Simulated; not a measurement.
## How the vibrations of NbH2 change with volume

Level of theory: DFT PBEsol, scalar-relativistic, plane waves, PAW. Cutoff 420 eV, 16×16×16 k-points (Γ-centred), Fermi-Dirac smearing of 0.15 eV. No spin polarisation. Phonons by linear response, acoustic sum rule imposed.

The cell, relaxed at this level:
```
CELL_PARAMETERS angstrom
0.00000 2.26032 2.26032
2.26032 0.00000 2.26032
2.26032 2.26032 0.00000
ATOMIC_POSITIONS crystal
Nb 0.00000 0.00000 0.00000
H 0.25000 0.25000 0.25000
H 0.75000 0.75000 0.75000
```

In a metal, frequencies depend on the k mesh and the smearing, soft modes most.

Cells at 0.98 and 1.02 times the equilibrium volume were relaxed in shape and atoms as far as symmetry leaves them free; γ = −d ln ν / d ln V, modes matched by rank.

**Question.** Give the optical frequencies at Γ (cm⁻¹) at the three volumes and the mode Grüneisen parameters.

**Answer.**
| 0.98 V | V | 1.02 V | γ | degeneracy |
| --- | --- | --- | --- | --- |
| 1146 | 1112 | 1078 | 1.53 | 3 |
| 1325 | 1294 | 1265 | 1.16 | 3 |

**Question.** What pressures hold the two strained cells, and what bulk modulus follows?

**Answer.** 4.01 GPa at 0.98 V and -3.62 GPa at 1.02 V, so B = −dP/d ln V ≈ 191 GPa.

Wall times, where recorded: PBEsol single point (2 runs, 3 atoms), 2.4 s each; PBEsol cell relaxation (3 atoms), 11 s; PBEsol phonon run (3 runs), 25 to 26 s each. They ran on one thread of Arm Neoverse V1. Each time covers all that its run computed. The hosts were shared, so the times are rough. The program was a development build.
